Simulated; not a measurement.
Input and command of a calculation (plane waves; scalar-relativistic PAW potentials unless the input names others):

```yaml
crystal:
  lattice:
    - [4.939861581, 0.0, 0.0]
    - [0.0, 3.0647417783, 0.0]
    - [-0.003290793, 0.0, 5.3060871218]
  atoms:
    - { symbol: Al, position: [0.50009873, 0.5, 0.16728039] }
    - { symbol: Al, position: [0.00076357, 0.5, 0.83496431] }
    - { symbol: Al, position: [0.00088655, 0.0, 0.3315828] }
    - { symbol: Ga, position: [0.49971489, 0.0, 0.66616374] }
    - { symbol: "N", position: [0.11013543, 0.0, 0.66629554] }
    - { symbol: "N", position: [0.12258652, 0.5, 0.16717386] }
    - { symbol: "N", position: [0.62590355, 0.5, 0.84127752] }
    - { symbol: "N", position: [0.62350976, 0.0, 0.32526284] }
basis:
  ecutwfc: 420
kpoints:
  mp_grid: { grid: [6, 8, 4] }
hamiltonian:
  Xc: lda
scf:
  occupations: { method: gaussian, width: 0.02 }
  max_iter: 100
output:
  forces: true
  eigenvalues: true
  stress: true
```

```bash
dft run input.yaml --threads 1 --pin off --max-ram 2560MiB --backend cpu --events-out ev --progress --plain --runs-dir out
```

Q: What will the program do with this input?

A: The program refuses it, because of a misspelt key (the key hamiltonian.xc typed as Xc). With the key spelt rightly it is accepted.

Abridged log:
```
Error: YAML parse error: error: line 20 column 3: unknown field `Xc`, expected one of xc, dispersion, noncollinear_xc, pseudopotentials, hubbard, deformation_potential_offset, integrals
  --> <input>:20:3
   |
18 |   mp_grid: { grid: [6, 8, 4] }
19 | hamiltonian:
20 |   Xc: lda
   |   ^ unknown field `Xc`, expected one of xc, dispersion, noncollinear_xc, pseudopotentials, hubbard, deformation_potential_offset, integrals
21 | scf:
22 |   occupations: { method: gaussian, width: 0.02 }
   |
```